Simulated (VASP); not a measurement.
# Fe (P6_3/mmc) in VASP: a series of runs, part 2 of 2

VASP 6.6.1. The steps go on from the part before.

### 3 Band structure, PBE+U, collinear spin, ferromagnetic start (atoms moved at random, drawn with an rms of 0.05 Å)

Input file POSCAR:

```
Fe
1.0
    2.4341575853      0.0000000000      0.0000000000
   -1.2170787927      2.1080423057      0.0000000000
    0.0000000000      0.0000000000      3.8419344700
Fe
2
Direct
    0.6584740000      0.3312660000      0.7501810000
    0.3209500000      0.6836870000      0.2420920000
```

Input file INCAR.step1:

```
PREC = Accurate
ENCUT = 600
EDIFF = 1E-6
ISMEAR = 1
SIGMA = 0.1
LREAL = False
LASPH = True
NELM = 120
ALGO = Normal
ISIF = 2
LWAVE = False
LCHARG = True
ISPIN = 2
MAGMOM = 3 3
LORBIT = 11
LMAXMIX = 4
LDAU = True
LDAUTYPE = 2
LDAUL = 2
LDAUU = 3.5
LDAUJ = 0
LDAUPRINT = 1
GGA = PE
```

Input file KPOINTS.step1:

```
Automatic mesh
0
Gamma
  12 12 7
```

Input file INCAR.step2:

```
PREC = Accurate
ENCUT = 600
EDIFF = 1E-6
ISMEAR = 0
SIGMA = 0.05
LREAL = False
LASPH = True
NELM = 120
ALGO = Normal
ISIF = 2
LWAVE = False
LCHARG = False
ISPIN = 2
MAGMOM = 3 3
LORBIT = 11
LMAXMIX = 4
LDAU = True
LDAUTYPE = 2
LDAUL = 2
LDAUU = 3.5
LDAUJ = 0
LDAUPRINT = 1
GGA = PE
ICHARG = 11
```

Input file KPOINTS.step2:

```
path GMKGALHA,LM,KH
20
line-mode
reciprocal
 0.0000000000  0.0000000000  0.0000000000  G
 0.5000000000  0.0000000000  0.0000000000  M

 0.5000000000  0.0000000000  0.0000000000  M
 0.3333333333  0.3333333333  0.0000000000  K

 0.3333333333  0.3333333333  0.0000000000  K
 0.0000000000  0.0000000000  0.0000000000  G

 0.0000000000  0.0000000000  0.0000000000  G
 0.0000000000  0.0000000000  0.5000000000  A

 0.0000000000  0.0000000000  0.5000000000  A
 0.5000000000  0.0000000000  0.5000000000  L

 0.5000000000  0.0000000000  0.5000000000  L
 0.3333333333  0.3333333333  0.5000000000  H

 0.3333333333  0.3333333333  0.5000000000  H
 0.0000000000  0.0000000000  0.5000000000  A

 0.5000000000  0.0000000000  0.5000000000  L
 0.5000000000  0.0000000000  0.0000000000  M

 0.3333333333  0.3333333333  0.0000000000  K
 0.3333333333  0.3333333333  0.5000000000  H
```

Potentials or basis: VASP PAW PBE potentials, release 64 (Fe_sv_GW).

Started as:

```
$ cat potpaw_PBE.64/Fe_sv_GW/POTCAR > POTCAR
$ cp INCAR.step1 INCAR
$ cp KPOINTS.step1 KPOINTS
$ mpirun -np 1 vasp_std > vasp.out
$ cp INCAR.step2 INCAR
$ cp KPOINTS.step2 KPOINTS
$ mpirun -np 1 vasp_std > vasp.out
```

OUTCAR:

```text
PREC = Accurate
   ENCUT = 600
   EDIFF = 1E-6
   ISMEAR = 0
   LREAL = False
   LASPH = True
   NELM = 120
   ISIF = 2
   ISPIN = 2
   LORBIT = 11
   GGA = PE
   ICHARG = 11

 ion  position               nearest neighbor table
   1  0.658  0.331  0.750-   2 2.33   2 2.35   2 2.38   2 2.38   2 2.40   2 2.43
   2  0.321  0.684  0.242-   1 2.33   1 2.35   1 2.38   1 2.38   1 2.40   1 2.43

  LATTYP: Found a hexagonal cell.
 ALAT       =     2.4341575853
 C/A-ratio  =     1.5783425417

  Lattice vectors:

 A1 = (   2.4341575853,   0.0000000000,   0.0000000000)
 A2 = (  -1.2170787927,   2.1080423057,   0.0000000000)
 A3 = (   0.0000000000,   0.0000000000,   3.8419344700)

Analysis of symmetry for initial positions (statically):
=====================================================================
 Subroutine PRICEL returns:
 Original cell was already a primitive cell.

 Routine SETGRP: Setting up the symmetry group for a
 hexagonal supercell.

 Subroutine GETGRP returns: Found  2 space group operations
 (whereof  1 operations were pure point group operations)
 out of a pool of 24 trial point group operations.

The static configuration has the point symmetry C_1 .
 The point group associated with its full space group is S_2 .

Analysis of symmetry for dynamics (positions and initial velocities):
=====================================================================
 Subroutine PRICEL returns:
 Original cell was already a primitive cell.

 Routine SETGRP: Setting up the symmetry group for a
 hexagonal supercell.

 Subroutine GETGRP returns: Found  2 space group operations
 (whereof  1 operations were pure point group operations)
 out of a pool of 24 trial point group operations.

[... 214 lines left out ...]
  o =  0.8735  v = -0.0715  0.9183  0.0030  0.3132 -0.2313  0.0000  0.0000  0.0000  0.0000  0.0000      0.0000  0.0000  0.0000  0.0000  0.0000  0.0000  0.0000  0.0000  0.0000  0.0000
  o =  0.8782  v = -0.0325 -0.3220 -0.0084  0.9461  0.0127  0.0000  0.0000  0.0000  0.0000  0.0000      0.0000  0.0000  0.0000  0.0000  0.0000  0.0000  0.0000  0.0000  0.0000  0.0000

 number of electron      32.0000000 magnetization       5.5077534

 Free energy of the ion-electron system (eV)
  ---------------------------------------------------
  ext. energy  EPLUGINS =         0.00000000
  ---------------------------------------------------
  free energy    TOTEN  =       -12.04956788 eV

  energy without entropy =      -12.04541543  energy(sigma->0) =      -12.04749165

 E-fermi :  11.6666     XC(G=0): -14.6234

 val. band max:       11.6631347358   @ k =   0.0000   0.0000   0.1316
 cond. band min:      11.6687063314   @ k =   0.0263   0.0000   0.5000
 fundamental gap:      0.0055715956
 Fermi energy:        11.6666271767

 spin component 1

 k-point     1 :       0.0000    0.0000    0.0000
  band No.  band energies     occupation
      1     -77.1646      1.00000
      2     -77.0088      1.00000
      3     -43.4137      1.00000
      4     -43.0821      1.00000
      5     -43.0424      1.00000
      6     -42.9607      1.00000
[... 1241 lines left out ...]
     22      24.1561      0.00000
     23      26.5128      0.00000

 [... further k-points ...]

------------------------ aborting loop because EDIFF is reached ----------------------------------------

  FORCE on cell =-STRESS in cart. coord.  units (eV):
  Direction    XX          YY          ZZ          XY          YZ          ZX
  --------------------------------------------------------------------------------------
  -------------------------------------------------------------------------------------
  Total       15.2302236      6.8268353     16.0896692      8.8616765      0.1208061     -0.0773796
  in kB     1237.7669858    554.8199162   1307.6145140    720.1923568      9.8179648     -6.2886740
  external PRESSURE =    1033.4004720 kB  Pullay stress =       0.0000000 kB

 VOLUME and BASIS-vectors are now :
 -----------------------------------------------------------------------------
  energy-cutoff  :      600.00
  volume of cell :       19.71
      direct lattice vectors                 reciprocal lattice vectors
     2.434157585  0.000000000  0.000000000     0.410819746  0.237186891  0.000000000
    -1.217078793  2.108042306  0.000000000     0.000000000  0.474373781  0.000000000
     0.000000000  0.000000000  3.841934470     0.000000000  0.000000000  0.260285543

 POSITION                                       TOTAL-FORCE (eV/Angst)
 -----------------------------------------------------------------------------------
      1.19965      0.69832      2.88215        -0.253436     -0.374459     -0.928952
     -0.05086      1.44124      0.93010         0.253436      0.374459      0.928952
 -----------------------------------------------------------------------------------
    total drift:                               -0.000025      0.000084      0.000013

  FREE ENERGIE OF THE ION-ELECTRON SYSTEM (eV)
  ---------------------------------------------------
  free  energy   TOTEN  =       -12.0495678764 eV

  energy  without entropy=      -12.0454154283  energy(sigma->0) =      -12.04749165

 total charge

# of ion       s       p       d       f       tot
--------------------------------------------------
    1        2.226   6.483   5.839   0.012  14.559
    2        2.226   6.483   5.839   0.012  14.559
--------------------------------------------------
tot          4.451  12.966  11.678   0.023  29.119

 magnetization (x)

# of ion       s       p       d       f       tot
--------------------------------------------------
    1       -0.008  -0.079   2.861   0.001   2.775
    2       -0.008  -0.079   2.861   0.001   2.775
--------------------------------------------------
tot         -0.015  -0.159   5.721   0.002   5.550
```

OUTCAR.step1:

```text
PREC = Accurate
   ENCUT = 600
   EDIFF = 1E-6
   ISMEAR = 1
   LREAL = False
   LASPH = True
   NELM = 120
   ISIF = 2
[... 1575 lines left out ...]
 total charge

# of ion       s       p       d       f       tot
--------------------------------------------------
    1        2.232   6.495   5.803   0.013  14.543
    2        2.232   6.495   5.803   0.013  14.543
--------------------------------------------------
tot          4.464  12.990  11.606   0.026  29.086

 magnetization (x)

# of ion       s       p       d       f       tot
--------------------------------------------------
    1       -0.005  -0.059   2.865   0.001   2.803
    2       -0.005  -0.059   2.865   0.001   2.803
--------------------------------------------------
tot         -0.010  -0.117   5.730   0.003   5.605
```

OSZICAR.step1:

```text
N       E                     dE             d eps       ncg     rms          rms(c)
DAV:   1     0.606163635749E+03    0.60616E+03   -0.18972E+04 67548   0.489E+03
DAV:   2     0.474116578474E+02   -0.55875E+03   -0.53335E+03 77217   0.134E+03
DAV:   3    -0.103201246676E+02   -0.57732E+02   -0.55809E+02 90708   0.510E+02
[... 12 lines left out ...]
DAV:  16    -0.119547496839E+02   -0.93782E-04   -0.57129E-04 92458   0.443E-01    0.246E-02
DAV:  17    -0.119547719634E+02   -0.22280E-04   -0.43891E-05 48528   0.124E-01    0.124E-02
DAV:  18    -0.119547874048E+02   -0.15441E-04   -0.12488E-04 75837   0.178E-01    0.100E-02
DAV:  19    -0.119547913079E+02   -0.39031E-05   -0.13459E-04 66516   0.181E-01    0.445E-03
DAV:  20    -0.119547926153E+02   -0.13074E-05   -0.38279E-06 31123   0.552E-02    0.164E-03
DAV:  21    -0.119547927240E+02   -0.10863E-06   -0.78905E-07 28390   0.237E-02
   1 F= -.11954793E+02 E0= -.11954903E+02  d E =0.330346E-03  mag=     5.5078
```

Run time: 21 min. Hardware: 1 thread of Intel Xeon Platinum 8259CL at 2.50GHz (Skylake/Cascade Lake), shared host; peak memory 0.55 GiB.

Results:

* Band gap along the path: none (metal or under the smearing width)
* Net moment: 5.51 μB per cell

Levels at the corners of the path, in eV from the Fermi level:
Spin up:
```tsv
point	band 15	band 16	band 17	band 18	band 19	band 20	band 21	band 22
Γ	-3.89	-3.70	-3.55	-2.21	-1.90	-0.17	7.54	20.95
M	-3.43	-1.99	-1.77	-1.70	0.98	3.37	10.38	11.16
M	-3.43	-1.99	-1.77	-1.70	0.98	3.37	10.38	11.16
K	-3.41	-2.00	-1.93	-1.87	4.23	5.41	5.57	12.95
K	-3.41	-2.00	-1.93	-1.87	4.23	5.41	5.57	12.95
Γ	-3.89	-3.70	-3.55	-2.21	-1.90	-0.17	7.54	20.95
Γ	-3.89	-3.70	-3.55	-2.21	-1.90	-0.17	7.54	20.95
A	-4.30	-4.09	-2.52	-2.51	-2.42	-2.40	16.06	16.56
A	-4.30	-4.09	-2.52	-2.51	-2.42	-2.40	16.06	16.56
L	-2.04	-2.01	-1.84	-1.80	1.20	1.32	7.86	8.00
L	-2.04	-2.01	-1.84	-1.80	1.20	1.32	7.86	8.00
H	-3.53	-3.38	-1.74	-1.73	5.82	5.83	7.40	7.50
H	-3.53	-3.38	-1.74	-1.73	5.82	5.83	7.40	7.50
A	-4.30	-4.09	-2.52	-2.51	-2.42	-2.40	16.06	16.56
L	-2.04	-2.01	-1.84	-1.80	1.20	1.32	7.86	8.00
M	-3.43	-1.99	-1.77	-1.70	0.98	3.37	10.38	11.16
K	-3.41	-2.00	-1.93	-1.87	4.23	5.41	5.57	12.94
H	-3.53	-3.38	-1.74	-1.73	5.82	5.83	7.40	7.50
```
Spin down:
```csv
point,band 10,band 11,band 12,band 13,band 14,band 15,band 16,band 17
Γ,-4.76,-0.38,-0.01,0.16,0.20,0.75,0.86,1.31
M,-3.75,-2.98,-2.18,0.03,0.20,0.37,3.23,3.51
M,-3.75,-2.98,-2.18,0.03,0.20,0.37,3.23,3.51
K,-2.93,-2.79,-2.66,-0.32,-0.16,1.08,2.44,2.59
K,-2.93,-2.79,-2.66,-0.32,-0.16,1.08,2.44,2.59
Γ,-4.76,-0.38,-0.01,0.16,0.20,0.75,0.86,1.31
Γ,-4.76,-0.38,-0.01,0.16,0.20,0.75,0.86,1.31
A,-7.10,-1.39,-1.10,0.10,0.11,0.13,0.14,2.72
A,-7.10,-1.39,-1.10,0.10,0.11,0.13,0.14,2.72
L,-4.08,-2.10,-1.93,0.53,0.56,1.65,1.86,3.38
L,-4.08,-2.10,-1.93,0.53,0.56,1.65,1.86,3.38
H,-2.37,-2.18,-2.16,-1.29,-1.27,1.38,1.61,2.68
H,-2.37,-2.18,-2.16,-1.29,-1.27,1.38,1.61,2.68
A,-7.10,-1.39,-1.10,0.10,0.11,0.13,0.14,2.72
L,-4.08,-2.10,-1.93,0.53,0.56,1.65,1.86,3.38
M,-3.75,-2.98,-2.18,0.03,0.20,0.37,3.23,3.51
K,-2.93,-2.79,-2.66,-0.32,-0.16,1.08,2.44,2.59
H,-2.37,-2.18,-2.16,-1.29,-1.27,1.38,1.61,2.68
```

Caveat: the log is that of the step along the path at fixed density, whose energy, stress, charges and moments have no meaning; the cell as given lies far from equilibrium; the U is typed as a test and isn't derived for this compound. The state reached can hang on the start; a lower one may exist.
